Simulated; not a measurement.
## TaS2: the effect of screening

The system is TaS2.

```
CELL_PARAMETERS angstrom
1.66881 0.96349 6.32841
-1.66881 0.96349 6.32841
0.00000 -1.92698 6.32841
ATOMIC_POSITIONS crystal
Ta 0.16675 0.16675 0.16675
S 0.41845 0.41845 0.41845
S 0.58181 0.58181 0.58181
```

Measurements of this composition are mostly on another form, of space group No. 194.

Alike in all runs:

| Quantity | Value |
| --- | --- |
| Program | unnamed code |
| Task | single point |
| Functional | HSE06 form with a typed share of exact exchange |
| Potentials or basis | built-in PAW |
| Cutoff | 420 eV (not typed: the program's choice for these potentials) |
| k mesh | 5 × 5 × 5 |
| Occupations | fermi-dirac, width 0.05 eV |
| Spin | no spin polarisation |
| Screening (1/Å) | 0.3 |
| Share of exact exchange | 0.25 |

Task: One run gave: pressure -1.1 GPa; largest force 0.22 eV/Å. Which screening did it use?
A. 0.15
B. 0.1
C. 0.3
D. 0.2

Result: C.

| screening | pressure (GPa) | largest force (eV/Å) |
| --- | --- | --- |
| 0.1 | -1.6 | 0.26 |
| 0.15 | -1.5 | 0.26 |
| 0.2 | -1.4 | 0.25 |
| 0.3 | -1.1 | 0.22 |

Caveats: all runs use coarse meshes; the PAW data sets come from PBE, with cores solved anew for the run's functional, which leaves a small shift of forces and pressure; the thresholds are loose for stress.

Time and hardware: 4 timed runs behind this (inputs of 3 atoms) took 52 to 54 s of wall time each, on 2 threads of AMD EPYC 7R13 (Zen 3). Launch command: `dft run input.yaml --threads 2 --pin off --max-ram 5632MiB --backend cpu --events-out ev --progress --plain --runs-dir out`. The hosts were shared with other jobs. The program was a development build.
